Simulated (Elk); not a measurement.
# Li2O (Fm-3m) in Elk: notebook

Runs on Li2O. Level: PBE. Tasks: equation of state.

Everything below comes from runs of Elk 11.2.3 (patched build). Logs are shortened: lines on timing, memory, paths and dates and some standing lists are left out, and cuts for length are marked.

## 1. Starting point

The structure is cubic, space group Fm-3m (No. 225). The conventional cell has a = 4.654 Å, b = 4.654 Å, c = 4.654 Å, α = 90.00°, β = 90.00°, γ = 90.00°. O (site symmetry m-3m) is surrounded by 8 Li at 2.02 Å. Li (site symmetry -43m) has 4 O at 2.02 Å as nearest neighbours.

The cell comes from a database or a generator and needn't be the stable form of this composition.

## 2. Equation of state, PBE, 7.89 Å³/atom (volume scaled by 0.94)

The input, run.py:

```python
from ase.io import read
from dftd3.ase import DFTD3
from dftd4.ase import DFTD4
from ase.calculators.elk import ELK, ElkProfile

atoms = read("Li2O.xyz", format="extxyz")
params = {
    'tasks': [[0]],
    'xctype': 20,
    'ngridk': [8, 8, 8],
    'rgkmax': 10.0,
    'gmaxvr': 20.0,
    'lmaxapw': 10,
    'lmaxo': 8,
    'nrmtscf': 1.5,
    'nxlo': 2,
    'lorbcnd': True,
    'nempty': 8,
    'epspot': 1e-06,
    'epsengy': 1e-05,
    'maxscl': 120,
    'stype': 3,
    'swidth': 0.001837466,
    'tforce': True,
}
atoms.calc = ELK(profile=ElkProfile(command="elk", sppath="./"), directory=".", **params)
print("forces (eV/A)")
print(atoms.get_forces().round(5))
print("energy (eV)", atoms.get_potential_energy())
for name, calc in [('D3', DFTD3(method='pbe', damping='d3zero')), ('D3(BJ)', DFTD3(method='pbe', damping='d3bj')), ('D4', DFTD4(method='pbe'))]:
    copy = atoms.copy()
    copy.calc = calc
    print("dispersion", name, "energy (eV)", copy.get_potential_energy())
print("Fermi level (eV)", atoms.calc.get_fermi_level())
```

The input, Li2O.xyz:

```xyz
3
Lattice="0.0000000000 2.2793542295 2.2793542295 2.2793542295 0.0000000000 2.2793542295 2.2793542295 2.2793542295 0.0000000000" Properties=species:S:1:pos:R:3 pbc="T T T"
O      0.0000000000      0.0000000000      0.0000000000
Li     1.1396771148      1.1396771148      1.1396771148
Li     3.4190313442      3.4190313442      3.4190313442
```

The input, O.in:

```
 'O'                                        : spsymb
 'oxygen'                                   : spname
  -8.00000                                  : spzn
   29165.12205                              : spmass
  0.707107E-06    1.7700    30.4661    300    : rminsp, rmt, rmaxsp, nrmt
   4                                        : nstsp
   1   0   1   2.00000  T                   : nsp, lsp, ksp, occsp, spcore
   2   0   1   2.00000  F
   2   1   1   2.00000  F
   2   1   2   2.00000  F
   1                                        : apword
    0.1500   0  F                           : apwe0, apwdm, apwve
   0                                        : nlx
   3                                        : nlorb
   0   2                                    : lorbl, lorbord
    0.1500   0  F                           : lorbe0, lorbdm, lorbve
    0.1500   1  F
   1   2                                    : lorbl, lorbord
    0.1500   0  F                           : lorbe0, lorbdm, lorbve
    0.1500   1  F
   0   2                                    : lorbl, lorbord
    0.1500   0  F                           : lorbe0, lorbdm, lorbve
   -0.8727   0  T
```

The input, Li.in:

```
 'Li'                                       : spsymb
 'lithium'                                  : spname
  -3.00000                                  : spzn
   12652.66898                              : spmass
  0.115470E-05    1.7700    55.0825    300    : rminsp, rmt, rmaxsp, nrmt
   2                                        : nstsp
   1   0   1   2.00000  F                   : nsp, lsp, ksp, occsp, spcore
   2   0   1   1.00000  F
   1                                        : apword
    0.1500   0  F                           : apwe0, apwdm, apwve
   0                                        : nlx
   3                                        : nlorb
   0   2                                    : lorbl, lorbord
    0.1500   0  F                           : lorbe0, lorbdm, lorbve
    0.1500   1  F
   1   2                                    : lorbl, lorbord
    0.1500   0  F                           : lorbe0, lorbdm, lorbve
    0.1500   1  F
   0   2                                    : lorbl, lorbord
    0.1500   0  F                           : lorbe0, lorbdm, lorbve
   -1.8784   0  T
```

Potentials or basis: APW+lo converged.

The run is started by

```
> OMP_NUM_THREADS=4 python run.py
```

INFO.OUT:

```text
┌─────────────────────────┐
│ Elk code version 11.2.3 │
└─────────────────────────┘

All units are atomic (Hartree, Bohr, etc.)

┌─────────────────────────────────────────────────┐
│ Ground-state run starting from atomic densities │
└─────────────────────────────────────────────────┘

Lattice vectors :
   0.000000000       4.307355238       4.307355238
   4.307355238       0.000000000       4.307355238
   4.307355238       4.307355238       0.000000000

Reciprocal lattice vectors :
 -0.7293553655      0.7293553655      0.7293553655
  0.7293553655     -0.7293553655      0.7293553655
  0.7293553655      0.7293553655     -0.7293553655

Unit cell volume      :    159.8313866
Brillouin zone volume :    1.551949330

Muffin-tin inner radius fraction :   0.1000000000E-01

Nuclei treated as point charges

Species : 1 (O)
 parameters loaded from : O.in
 name : oxygen
 nuclear charge    :   -8.000000000
 electronic charge :    8.000000000
 atomic mass :    29165.12205
 muffin-tin radius :    1.770000000
 number of radial points in muffin-tin :    449
 inner part over the whole radius :   0.9760456770E-02
 number on inner part of muffin-tin    :    312
 approximate nuclear radius :   0.5115538663E-04
 number of mesh points to nuclear radius :    140
 atomic positions (lattice), magnetic fields (Cartesian) :
  1 :   0.00000000  0.00000000  0.00000000    0.00000000  0.00000000  0.00000000

Species : 2 (Li)
 parameters loaded from : Li.in
 name : lithium
 nuclear charge    :   -3.000000000
 electronic charge :    3.000000000
 atomic mass :    12652.66898
 muffin-tin radius :    1.770000000
 number of radial points in muffin-tin :    449
 inner part over the whole radius :   0.9949504676E-02
 number on inner part of muffin-tin    :    308
 approximate nuclear radius :   0.4000070961E-04
 number of mesh points to nuclear radius :    122
 atomic positions (lattice), magnetic fields (Cartesian) :
  1 :   0.25000000  0.25000000  0.25000000    0.00000000  0.00000000  0.00000000
  2 :  -0.25000000 -0.25000000 -0.25000000    0.00000000  0.00000000  0.00000000

Total number of atoms per unit cell :    3
Total muffin-tin volume :    69.68345302
 ratio of muffin-tin to unit cell volume :   0.4359810329

Spin treatment :
 spin-unpolarised
[... 104 lines left out ...]
 total charge                :    14.00000000
 error                       :   0.4758045617E-04

┌─────────────────┐
│ Loop number : 2 │
└─────────────────┘

Energies :
 Fermi                       :    -0.82099757365986E-01
 sum of occupied eigenvalues :     -45.819681686027
 electron kinetic            :      91.806707307904
 core electron kinetic       :      58.244528759310
 Coulomb                     :     -169.88557425958
 Coulomb potential           :     -117.59222562152
 nuclear-nuclear             :     -27.427487929056
 electron-nuclear            :     -168.18359134445
 Madelung                    :     -111.08946144882
 xc potential                :     -20.034163372408
 exchange                    :     -12.337330038682
 correlation                 :    -0.43162715140702
 electron entropic           :    -0.41268213504520E-11
 total energy                :     -90.847824141772
[... 9 lines left out ...]
Charges :
 core                        :    2.000000000
 valence                     :    12.00000000
 interstitial                :    1.487860839
 muffin-tins (core leakage)
  species : 1 (O)
   atom 1                    :    8.137466813     ( -0.9423953609E-06)
  species : 2 (Li)
   atom 1                    :    2.187336174     (   0.000000000    )
   atom 2                    :    2.187336174     (   0.000000000    )
 total in muffin-tins        :    12.51213916
 total calculated charge     :    14.00004735
 total charge                :    14.00000000
 error                       :   0.4735203348E-04

RMS change in Kohn-Sham potential (target) :    12.45350966     (  0.1000000000E-05)
Absolute change in total energy (target)   :   0.2971879476     (  0.1000000000E-04)

[... 13 loops left out; their totals and residuals stand in TOTENERGY.OUT and RMSDVS.OUT ...]

┌──────────────────┐
│ Loop number : 16 │
└──────────────────┘

Energies :
 Fermi                       :     0.89634856117555E-01
 sum of occupied eigenvalues :     -43.890155375961
 electron kinetic            :      90.235911529757
 core electron kinetic       :      58.305160495228
 Coulomb                     :     -168.22355596520
 Coulomb potential           :     -118.13789227353
 nuclear-nuclear             :     -27.427487929056
 electron-nuclear            :     -164.26725386275
 Madelung                    :     -109.15460982844
 xc potential                :     -15.988174632191
 exchange                    :     -12.010963353389
 correlation                 :    -0.43392587343451
 electron entropic           :    -0.40274746494401E-11
 total energy                :     -90.432533662269
[... 9 lines left out ...]
Charges :
 core                        :    2.000000000
 valence                     :    12.00000000
 interstitial                :    1.803692497
 muffin-tins (core leakage)
  species : 1 (O)
   atom 1                    :    7.679125679     ( -0.9418297440E-06)
  species : 2 (Li)
   atom 1                    :    2.258590912     (   0.000000000    )
   atom 2                    :    2.258590912     (   0.000000000    )
 total in muffin-tins        :    12.19630750
 total calculated charge     :    14.00003753
 total charge                :    14.00000000
 error                       :   0.3753118152E-04

RMS change in Kohn-Sham potential (target) :   0.2526633509E-06 (  0.1000000000E-05)
Absolute change in total energy (target)   :   0.6109935015E-05 (  0.1000000000E-04)

Convergence targets achieved

┌──────────────────┐
│ Loop number : 17 │
└──────────────────┘

Energies :
 Fermi                       :     0.89634875110917E-01
 sum of occupied eigenvalues :     -43.890155116289
 electron kinetic            :      90.235911565482
 core electron kinetic       :      58.305160484055
 Coulomb                     :     -168.22355592377
 Coulomb potential           :     -118.13789224683
 nuclear-nuclear             :     -27.427487929056
 electron-nuclear            :     -164.26725380515
 Madelung                    :     -109.15460980035
 xc potential                :     -15.988174434936
 exchange                    :     -12.010963350640
 correlation                 :    -0.43392587239343
 electron entropic           :    -0.40274747121711E-11
 total energy                :     -90.432533581327
[... 9 lines left out ...]
Charges :
 core                        :    2.000000000
 valence                     :    12.00000000
 interstitial                :    1.803692493
 muffin-tins (core leakage)
  species : 1 (O)
   atom 1                    :    7.679125673     ( -0.9418298772E-06)
  species : 2 (Li)
   atom 1                    :    2.258590917     (   0.000000000    )
   atom 2                    :    2.258590917     (   0.000000000    )
 total in muffin-tins        :    12.19630751
 total calculated charge     :    14.00003753
 total charge                :    14.00000000
 error                       :   0.3753117699E-04

┌──────────────────────────────┐
│ Self-consistent loop stopped │
└──────────────────────────────┘

Wrote STATE.OUT

Warning : forces can be off the total's slope at a low rgkmax or by a GGA

Forces :
 species :    1 (O)
  atom :    1
   Hellmann-Feynman          :     0.00000000   -0.00000000    0.00000000
   IBS                       :    -0.00000000    0.00000000   -0.00000000
   total force               :    -0.00000000   -0.00000000   -0.00000000
   total magnitude           :     0.00000000
 species :    2 (Li)
  atom :    1
   Hellmann-Feynman          :     0.00000000    0.00000000    0.00000000
   IBS                       :    -0.00000000   -0.00000000    0.00000000
   total force               :    -0.00000000   -0.00000000    0.00000000
   total magnitude           :     0.00000000
  atom :    2
   Hellmann-Feynman          :    -0.00000000    0.00000000    0.00000000
   IBS                       :     0.00000000    0.00000000    0.00000000
   total force               :     0.00000000    0.00000000    0.00000000
   total magnitude           :     0.00000000
```

Run time: 35 s. Hardware: 4 threads of Arm Neoverse V2, shared host; peak memory 0.28 GiB.

Results:

- Free energy: -2460.7946 eV
- Band gap on the k mesh: 5.06 eV, indirect (least direct gap 5.56 eV)

Caveat: forces at this basis size can be off by some per cent.

## 3. Equation of state, PBE, 8.06 Å³/atom (volume scaled by 0.96)

run.py is that of step 2.

The input, Li2O.xyz:

```xyz
3
Lattice="0.0000000000 2.2954065487 2.2954065487 2.2954065487 0.0000000000 2.2954065487 2.2954065487 2.2954065487 0.0000000000" Properties=species:S:1:pos:R:3 pbc="T T T"
O      0.0000000000      0.0000000000      0.0000000000
Li     1.1477032744      1.1477032744      1.1477032744
Li     3.4431098230      3.4431098230      3.4431098230
```

O.in is that of step 2.

Li.in is that of step 2.

Potentials or basis: APW+lo converged.

The run is started by

```
> OMP_NUM_THREADS=4 python run.py
```

It took 36 s on 4 threads of Arm Neoverse V2, shared host; peak memory 0.28 GiB.

The run converged. Its results:

```yaml
Free_energy: -2460.8032 eV
Band_gap_on_the_k_mesh: 5.02 eV, indirect (least direct gap 5.40 eV)
```

Caveat: forces at this basis size can be off by some per cent.

## 4. Equation of state, PBE, 8.23 Å³/atom (volume scaled by 0.98)

run.py is that of step 3.

The input, Li2O.xyz:

```xyz
3
Lattice="0.0000000000 2.3112374390 2.3112374390 2.3112374390 0.0000000000 2.3112374390 2.3112374390 2.3112374390 0.0000000000" Properties=species:S:1:pos:R:3 pbc="T T T"
O      0.0000000000      0.0000000000      0.0000000000
Li     1.1556187195      1.1556187195      1.1556187195
Li     3.4668561585      3.4668561585      3.4668561585
```

O.in is that of step 3.

Li.in is that of step 3.

The run is started by

```
> OMP_NUM_THREADS=4 python run.py
```

Run time: 37 s. Hardware: 4 threads of Arm Neoverse V2, shared host; peak memory 0.29 GiB.

It converged, with:

```yaml
Free_energy: -2460.8062 eV
Band_gap_on_the_k_mesh: 4.98 eV, indirect (least direct gap 5.25 eV)
```

Caveat: forces at this basis size can be off by some per cent.

## 5. Equation of state, PBE, 8.40 Å³/atom

run.py is that of step 4.

The input, Li2O.xyz:

```xyz
3
Lattice="0.0000000000 2.3268543819 2.3268543819 2.3268543819 0.0000000000 2.3268543819 2.3268543819 2.3268543819 0.0000000000" Properties=species:S:1:pos:R:3 pbc="T T T"
O      0.0000000000      0.0000000000      0.0000000000
Li     1.1634271910      1.1634271910      1.1634271910
Li     3.4902815728      3.4902815728      3.4902815728
```

O.in is that of step 4.

Li.in is that of step 4.

The run is started by

```
> OMP_NUM_THREADS=4 python run.py
```

Run time: 38 s. Hardware: 4 threads of Arm Neoverse V2, shared host; peak memory 0.29 GiB.

The run converged. Its results:

```
Free energy            : -2460.8040 eV
Band gap on the k mesh : 4.94 eV, indirect (least direct gap 5.10 eV)
```

Caveat: forces at this basis size can be off by some per cent.

## 6. Equation of state, PBE, 8.57 Å³/atom (volume scaled by 1.02)

run.py is that of step 5.

The input, Li2O.xyz:

```xyz
3
Lattice="0.0000000000 2.3422644627 2.3422644627 2.3422644627 0.0000000000 2.3422644627 2.3422644627 2.3422644627 0.0000000000" Properties=species:S:1:pos:R:3 pbc="T T T"
O      0.0000000000      0.0000000000      0.0000000000
Li     1.1711322314      1.1711322314      1.1711322314
Li     3.5133966940      3.5133966940      3.5133966940
```

O.in is that of step 5.

Li.in is that of step 5.

Potentials or basis: APW+lo converged.

The run is started by

```
> OMP_NUM_THREADS=4 python run.py
```

Run time: 39 s. Hardware: 4 threads of Arm Neoverse V2, shared host; peak memory 0.29 GiB.

The run converged. Its results:

```yaml
Free_energy: -2460.7972 eV
Band_gap_on_the_k_mesh: 4.90 eV, indirect (least direct gap 4.96 eV)
```

Caveat: forces at this basis size can be off by some per cent.

## 7. Equation of state, PBE, 8.73 Å³/atom (volume scaled by 1.04)

run.py is that of step 6.

The input, Li2O.xyz:

```xyz
3
Lattice="0.0000000000 2.3574743983 2.3574743983 2.3574743983 0.0000000000 2.3574743983 2.3574743983 2.3574743983 0.0000000000" Properties=species:S:1:pos:R:3 pbc="T T T"
O      0.0000000000      0.0000000000      0.0000000000
Li     1.1787371992      1.1787371992      1.1787371992
Li     3.5362115974      3.5362115974      3.5362115974
```

O.in is that of step 6.

Li.in is that of step 6.

The run is started by

```
> OMP_NUM_THREADS=4 python run.py
```

Wall time 40 s (4 threads of Arm Neoverse V2, shared host); peak memory 0.3 GiB.

Results (log left out):

| Property | Result |
| --- | --- |
| Free energy | -2460.7863 eV |
| Band gap on the k mesh | 4.82 eV, direct |

Caveat: forces at this basis size can be off by some per cent.

## 8. Equation of state, PBE, 8.90 Å³/atom (volume scaled by 1.06)

run.py is that of step 7.

The input, Li2O.xyz:

```xyz
3
Lattice="0.0000000000 2.3724905637 2.3724905637 2.3724905637 0.0000000000 2.3724905637 2.3724905637 2.3724905637 0.0000000000" Properties=species:S:1:pos:R:3 pbc="T T T"
O      0.0000000000      0.0000000000      0.0000000000
Li     1.1862452818      1.1862452818      1.1862452818
Li     3.5587358456      3.5587358456      3.5587358456
```

O.in is that of step 7.

Li.in is that of step 7.

The run is started by

```
> OMP_NUM_THREADS=4 python run.py
```

It took 40 s on 4 threads of Arm Neoverse V2, shared host; peak memory 0.31 GiB.

The run converged. Its results:

```
Free energy            : -2460.7715 eV
Band gap on the k mesh : 4.69 eV, direct
```

Caveat: forces at this basis size can be off by some per cent.

## 9. Equation of state, PBE

run.py is that of step 8.

Potentials or basis: APW+lo converged.

The run is started by

```
> OMP_NUM_THREADS=4 python run.py
```

Wall time 4.4 min (4 threads of Arm Neoverse V2, shared host).

Results (log left out):

* Equilibrium volume: 8.24 Å³/atom
* Bulk modulus: 79 GPa
* Pressure derivative of the bulk modulus: 3.9

Energy against volume, from the lowest point:
```tsv
volume (Å³/atom)	energy (meV/atom)
7.895	3.86
8.063	0.99
8.231	0.00
8.399	0.72
8.567	2.98
8.735	6.64
8.903	11.57
```
